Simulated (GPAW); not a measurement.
# TlCl (Fm-3m) in GPAW: convergence with density grid spacing (A)

Aim: find how far density grid spacing (A) must go before the results for TlCl settle, at LDA. This setting moves, with any that are tied to it; all else stays.

Everything below comes from runs of GPAW 26.7.0. Logs are shortened: lines on timing, memory, paths and dates and some standing lists are left out, and cuts for length are marked. The log counts tension as positive stress, the text compression.

## Step 1: Starting point

Symmetry: Fm-3m, No. 225, cubic system. Conventional cell: a = 6.439 Å, b = 6.439 Å, c = 6.439 Å, α = 90.00°, β = 90.00°, γ = 90.00°. Tl (site symmetry m-3m) is surrounded by 6 Cl at 3.22 Å. Cl (site symmetry m-3m) has 6 Tl at 3.22 Å as nearest neighbours.

The cell comes from a database or a generator and needn't be the stable form of this composition.

## Step 2: With density grid spacing (A) 0.24

The input, run.py:

```python
from ase import Atoms
from ase.dft.bandgap import bandgap
from ase.io import write
from ase.units import GPa
from gpaw import GPAW, PW

atoms = Atoms(['Tl', 'Cl'],
              cell=[[0.0, 3.2195507644, 3.2195507644],
                    [3.2195507644, 0.0, 3.2195507644],
                    [3.2195507644, 3.2195507644, 0.0]],
              scaled_positions=[[0.0, 0.0, 0.0],
                                [0.5, 0.5, 0.5]],
              pbc=True)

calc = GPAW(mode=PW(600),
            h=0.24,
            xc='LDA',
            kpts={'size': (7, 7, 7), 'gamma': True},
            occupations={'name': 'fermi-dirac', 'width': 0.05},
            nbands=19,
            convergence={'density': 1e-05, 'energy': 1e-05},
            maxiter=100,
            txt='gpaw.txt')
atoms.calc = calc
energy = atoms.get_potential_energy()
forces = atoms.get_forces()
stress = atoms.get_stress()
calc.write('gs.gpw')
write('result.traj', atoms)
print(f'Energy: {energy:.6f} eV')
print('Forces (eV/A):')
print(forces.round(4))
print('Stress (GPa):', (stress / GPa).round(3))
print('Fermi level:', round(calc.get_fermi_level(), 4), 'eV')
print(f'Gap: {bandgap(calc)[0]:.4f} eV, direct: {bandgap(calc, direct=True)[0]:.4f} eV')
```

Potentials or basis: the program's PAW data sets (release 1.2.1) made for this functional, pw.

Run with:

```console
> OMP_NUM_THREADS=1 python run.py
```

Run time: 5.5 s. Hardware: 1 thread of Intel Xeon 6975P-C (Granite Rapids), shared host; peak memory 0.16 GiB.

What came out:

```
Free energy            : -7.1596 eV
Pressure               : -2.7 GPa
Band gap on the k mesh : 2.44 eV, direct
```

## Step 3: With density grid spacing (A) 0.2

Changes to run.py since step 2:

```diff
@@ -15,3 +15,3 @@
 calc = GPAW(mode=PW(600),
-            h=0.24,
+            h=0.2,
             xc='LDA',
```

Potentials or basis: the program's PAW data sets (release 1.2.1) made for this functional, pw.

Run with:

```console
> OMP_NUM_THREADS=1 python run.py
```

Run time: 7.1 s. Hardware: 1 thread of Intel Xeon 6975P-C (Granite Rapids), shared host; peak memory 0.16 GiB.

What came out:

```
Free energy            : -7.1645 eV
Pressure               : -2.7 GPa
Band gap on the k mesh : 2.44 eV, direct
```

## Step 4: With density grid spacing (A) 0.17

Changes to run.py since step 3:

```diff
@@ -15,3 +15,3 @@
 calc = GPAW(mode=PW(600),
-            h=0.2,
+            h=0.17,
             xc='LDA',
```

Run with:

```console
> OMP_NUM_THREADS=1 python run.py
```

Wall time 11 s (1 thread of Intel Xeon 6975P-C (Granite Rapids), shared host); peak memory 0.17 GiB.

Results:

* Free energy: -7.1648 eV
* Pressure: -2.7 GPa
* Band gap on the k mesh: 2.44 eV, direct

## Step 5: With density grid spacing (A) 0.15

Changes to run.py since step 4:

```diff
@@ -15,3 +15,3 @@
 calc = GPAW(mode=PW(600),
-            h=0.17,
+            h=0.15,
             xc='LDA',
```

Run with:

```console
> OMP_NUM_THREADS=1 python run.py
```

It took 9.2 s on 1 thread of Intel Xeon 6975P-C (Granite Rapids), shared host; peak memory 0.18 GiB.

The run converged. Its results:

```yaml
Free_energy: -7.1648 eV
Pressure: -2.7 GPa
Band_gap_on_the_k_mesh: 2.44 eV, direct
```

## Step 6: With density grid spacing (A) 0.13

Changes to run.py since step 5:

```diff
@@ -15,3 +15,3 @@
 calc = GPAW(mode=PW(600),
-            h=0.15,
+            h=0.13,
             xc='LDA',
```

Potentials or basis: the program's PAW data sets (release 1.2.1) made for this functional, pw.

Run with:

```console
> OMP_NUM_THREADS=1 python run.py
```

Wall time 14 s (1 thread of Intel Xeon 6975P-C (Granite Rapids), shared host); peak memory 0.2 GiB.

It converged, with:

| Quantity | Value |
| --- | --- |
| Free energy | -7.1648 eV |
| Pressure | -2.7 GPa |
| Band gap on the k mesh | 2.44 eV, direct |

## Step 7: With density grid spacing (A) 0.11

Changes to run.py since step 6:

```diff
@@ -15,3 +15,3 @@
 calc = GPAW(mode=PW(600),
-            h=0.13,
+            h=0.11,
             xc='LDA',
```

Run with:

```console
> OMP_NUM_THREADS=1 python run.py
```

Run time: 22 s. Hardware: 1 thread of Intel Xeon 6975P-C (Granite Rapids), shared host; peak memory 0.24 GiB.

It converged, with:

```
Free energy            : -7.1648 eV
Pressure               : -2.7 GPa
Band gap on the k mesh : 2.44 eV, direct
```

## Step 8: With density grid spacing (A) 0.09

Changes to run.py since step 7:

```diff
@@ -15,3 +15,3 @@
 calc = GPAW(mode=PW(600),
-            h=0.11,
+            h=0.09,
             xc='LDA',
```

Potentials or basis: the program's PAW data sets (release 1.2.1) made for this functional, pw.

Run with:

```console
> OMP_NUM_THREADS=1 python run.py
```

gpaw.txt:

```text
__  _  _
 | _ |_)|_||  |
 |__||  | ||/\| - 26.7.0

Input parameters:
  mode=PW(ecut=600.0),
  convergence={'density': 1e-05, 'energy': 1e-05},
  h=0.09,
  kpts=MonkhorstPack(size=(7, 7, 7), gamma=True),
  maxiter=100,
  nbands=19,
  occupations=Occupations(name='fermi-dirac', width=0.05),
  xc=XC(name='LDA')

Diagonalizing LCAO Hamiltonian
Converting LCAO to pw mode

                 Cl

       Tl

Atoms  # Å, Bohr magnetons
|   | symbol |        x |        y |        z |    initial magnetic moments |
|---|--------|----------|----------|----------|-----------------------------|
| 0 |     Tl | 0.000000 | 0.000000 | 0.000000 | ( 0.0000,  0.0000,  0.0000) |
| 1 |     Cl | 3.219551 | 3.219551 | 3.219551 | ( 0.0000,  0.0000,  0.0000) |

Unit cell  # Å
| periodic |        x |        y |        z |  lengths |    angles |
|----------|----------|----------|----------|----------|-----------|
|      yes | 0.000000 | 3.219551 | 3.219551 | 4.553132 | 60.000000 |
|      yes | 3.219551 | 0.000000 | 3.219551 | 4.553132 | 60.000000 |
|      yes | 3.219551 | 3.219551 | 0.000000 | 4.553132 | 60.000000 |

Number of symmetries: 48
[... 51 lines left out ...]

BZ-sampling:
  Number of BZ points: 343
  Number of IBZ points: 20

  Monkhorst-Pack size: [7, 7, 7]
  Monkhorst-Pack shift: [0, 0, 0]

K-points  # in reciprocal-cell coordinates
|     |                                coordinates |     weight |
|-----|--------------------------------------------|------------|
|   0 | (  0.00000000,   0.00000000,   0.00000000) | 0.00291545 |
|   1 | (  0.14285714,   0.14285714,   0.00000000) | 0.01749271 |
|   2 | (  0.14285714,   0.14285714,   0.14285714) | 0.02332362 |
|   3 | (  0.28571429,   0.14285714,   0.14285714) | 0.03498542 |
|   4 | (  0.28571429,   0.28571429,   0.00000000) | 0.01749271 |
|   5 | (  0.28571429,   0.28571429,   0.14285714) | 0.06997085 |
|   6 | (  0.28571429,   0.28571429,   0.28571429) | 0.02332362 |
|   7 | (  0.42857143,  -0.28571429,  -0.28571429) | 0.03498542 |
|   8 | (  0.42857143,   0.28571429,  -0.42857143) | 0.13994169 |
|   9 | (  0.42857143,   0.28571429,  -0.28571429) | 0.06997085 |
| ... |                                            |            |
|  19 | (  0.42857143,   0.42857143,   0.42857143) | 0.02332362 |

Plane wave coefficients: 2243
Cutoff: 600.0 eV

[... 81 lines left out ...]
  Old densities: 10
  SVD Regularization: 0.005
  Good broyden scale: 1.0
  Trust region scale: 1.0
  Backstep threshold: 4.0
  History deletion threshold: 6.0
  Fourier metric: weight=20.0, sigma=0.015

occupation numbers:
  Fermi-Dirac:
    width: 0.0500  # eV

poisson solver:
  ecut: 4800.0  # eV

xc functional:
  name: None

convergence criteria:
- Maximum integral of absolute [dens]ity change: 1e-05 electrons / valence electron
- Maximum [total energy] change in last 3 cyles: 1e-05 eV / valence electron
- Maximum integral of absolute [eigenst]ate change: 4e-08 eV^2 / valence electron
maximum number of iterations: 100

SCF iterations
|iter     | |      energy | eigst |  dens |
|---------|-|-------------|-------|-------|
|iter:   1| |   -7.460501 | -0.80 |       |
|iter:   2| |   -7.394840 | -2.45 | -1.32 |
|iter:   3| |   -7.168717 | -2.16 | -1.36 |
|iter:   4| |   -7.165157 | -4.03 | -1.86 |
|iter:   5| |   -7.164749 | -4.64 | -2.25 |
|iter:   6| |   -7.164757 | -6.13 | -3.22 |
|iter:   7| |   -7.164759c| -7.02 | -3.62 |
|iter:   8| |   -7.164759c| -7.49c| -4.77 |
|iter:   9| |   -7.164759c| -8.17c| -5.51c|

Converged in 9 steps
Energy contributions relative to reference atoms: (reference = -562266.967151)

Energy contributions:
  Kinetic:           7.082727
  Coulomb:          -8.534122
  Zero:              0.078163
  External:          0.000000
  Xc:               -5.791527
  Entropy:          -0.000000
  Spinorbit:         0.000000
  ----------------------------
  Free energy:      -7.164759
  Extrapolated:     -7.164759

dipole moment: (-26.769447, -26.769447, -26.769447)  # |e|*Ang

Fermi level: 2.721
Eigenvalues  # (at kpt = [0.000, 0.000, 0.000])
| band index |      eig [eV] | occ [0-2] |
|------------|---------------|-----------|
|          0 |       -11.997 |     2.000 |
|        ... |               |           |
|          2 |        -7.968 |     2.000 |
|          3 |        -7.968 |     2.000 |
|          4 |        -7.956 |     2.000 |
|          5 |        -7.956 |     2.000 |
|          6 |        -2.382 |     2.000 |
|          7 |        -0.079 |     2.000 |
[... 9 lines left out ...]
|         17 |        11.997 |     0.000 |
|         18 |        12.501 |     0.000 |

Gap: 2.441 eV
Transition (v -> c):
  (s=0, k=19, n=9, [0.43, 0.43, 0.43]) -> (s=0, k=19, n=10, [0.43, 0.43, 0.43])
No difference between direct/indirect transitions

Forces  # eV/Ang
|        x |       y |        z |
|----------|---------|----------|
|  0.00000 | 0.00000 | -0.00000 |  # Tl   0
| -0.00000 | 0.00000 | -0.00000 |  # Cl   1

Stress tensor  # eV/Ang^3
|         x |         y |         z |
|-----------|-----------|-----------|
|  0.016589 |  0.000000 | -0.000000 |
|  0.000000 |  0.016589 | -0.000000 |
| -0.000000 | -0.000000 |  0.016589 |

# Writing to gs.gpw (mode='')
```

stdout:

```text
Energy: -7.164759 eV
Forces (eV/A):
[[ 0.  0. -0.]
 [-0.  0. -0.]]
Stress (GPa): [ 2.658  2.658  2.658 -0.    -0.     0.   ]
Fermi level: 2.721 eV
Gap: 2.4414 eV, direct: 2.4414 eV
```

It took 44 s on 1 thread of Intel Xeon 6975P-C (Granite Rapids), shared host; peak memory 0.36 GiB.

What came out:

* Free energy: -7.1648 eV
* Pressure: -2.7 GPa
* Band gap on the k mesh: 2.44 eV, direct

## Step 9: Result

```
density grid spacing (A)  energy less the tightest run, at zero smearing (meV/atom)  SCF cycles  CPU time (s)  peak memory (GiB)
                    0.24                                                       2.58           9           5.5               0.16
                     0.2                                                       0.12           9             7               0.16
                    0.17                                                       0.00           9            11               0.17
                    0.15                                                       0.00           9           9.2               0.18
                    0.13                                                       0.00           9            14                0.2
                    0.11                                                       0.00           9            22               0.24
                    0.09                                                       0.00           9            44               0.36
```

Against the tightest run, the energy stays within 1 meV/atom from 0.2 on. The tightest run that finished is the yardstick and may itself not be fully converged.

Caveats: spin-orbit coupling is left out, which as a rule narrows the gap of such compounds by several tenths of an eV; an odd mesh through Γ misses points on the zone boundary, where band edges often lie.
